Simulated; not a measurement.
**What is wrong with this input? (Al₂Ru)**

The input below was meant for crystalline Al₂Ru, with PBEsol, plane waves and PAW.

```yaml
crystal:
  lattice:
    - [0.0, 3.9898374997, 4.3915250777]
    - [2.3524746913, 0.0, 4.3915250777]
    - [2.3524746913, 3.9898374997, 0.0]
  atoms:
    - { symbol: Al, position: [0.07906103, 0.42093897, 0.07906103] }
    - { symbol: Al, position: [0.42093897, 0.07906103, 0.42093897] }
    - { symbol: Al, position: [0.17093897, 0.82906103, 0.17093897] }
    - { symbol: Al, position: [0.82906103, 0.17093897, 0.82906103] }
    - { symbol: Ru, position: [0.75, 0.75, 0.75] }
    - { symbol: Ru, position: [0.5, 0.5, 0.5], spin: 2.0 }
basis:
  ecutwfc: 420
kpoints:
  mp_grid: { grid: [10, 10, 10] }
hamiltonian:
  xc: pbesol
scf:
  occupations: { method: gaussian, width: 0.01 }
output:
  forces: true
  stress: true
  eigenvalues: true
  populations: true
magnetization:
  spin_polarized: false
```

Command:

```bash
dft run input.yaml --threads 1 --pin off --max-ram 2560MiB --backend cpu --events-out ev --progress --plain --runs-dir out
```

The program printed:

```text
Error: inconsistent input (magnetization.spin_polarized): false but per-atom `spin:`, `per_species`, `initial_magnetization`, `magnetic_field`, or `spin_locking` is set
```

Task: Which fault does the input hold?
A. A charge on a gapped cell under fixed occupations
B. An unconverged density accepted at the iteration limit
C. Starting moments without spin polarisation
D. An SCF threshold too tight for the iterations allowed
E. Cartesian positions typed as fractional ones

Result: C. Moments need two spin channels. The cure is the moments removed, as this run is meant to be without spin (a magnetic crystal would need spin polarisation switched on instead).

Fix:

```diff
 crystal:
   atoms:
-    - { symbol: Ru, position: [0.5, 0.5, 0.5], spin: 2.0 }
+    - { symbol: Ru, position: [0.5, 0.5, 0.5] }
-magnetization:
-  spin_polarized: false
```

The mended run converges, with a pressure of -0.53 GPa, a largest force of 0.015 eV/Å, a gap on the mesh of 0.08 eV.

The mended run took 25 s on 1 thread of Intel(R) Xeon(R) Processor @ 2.70GHz, with other jobs on the host, peak memory 0.57 GiB.